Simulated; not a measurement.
NaCrO2, 4 atoms in the cell. It takes space group R-3m (No. 166, trigonal). The conventional cell has a = 2.991 Å, b = 2.991 Å, c = 15.762 Å, α = 90.00°, β = 90.00°, γ = 120.00°. Cr (site symmetry -3m) has 6 O at 2.02 Å as nearest neighbours. Na (site symmetry -3m) is surrounded by 6 O at 2.34 Å. Around O (site symmetry 3m) lie 3 Cr at 2.02 Å. The cell is a database's computed one.

| Item | Value |
| --- | --- |
| Program | unnamed code |
| Task | single point |
| Functional | PBE |
| Potentials or basis | built-in PAW |
| Cutoff | 420 eV (not typed: the program's choice for these potentials) |
| k mesh | 10 × 10 × 10 |
| Occupations | gaussian, width 0.1 eV |
| Spin | collinear spin, ferromagnetic start |
| Starting moments | [3.0, 0.0, 0.0, 0.0] μB |

Potentials or basis: built-in PAW.

The run is started by

```console
$ dft run input.yaml --threads 2 --pin off --max-ram 5632MiB --backend cpu --events-out ev --progress --plain --runs-dir out
```

Hardware: 2 threads of Arm Neoverse V2, with other jobs on the host.

**Question.** How long does it take, and how much memory?

**Answer.** Wall time 6.6 s on 2 threads of Arm Neoverse V2 (shared host), peak memory 0.44 GiB. Counts: scf iterations 10, plane waves 791, k points 116, bands 23.
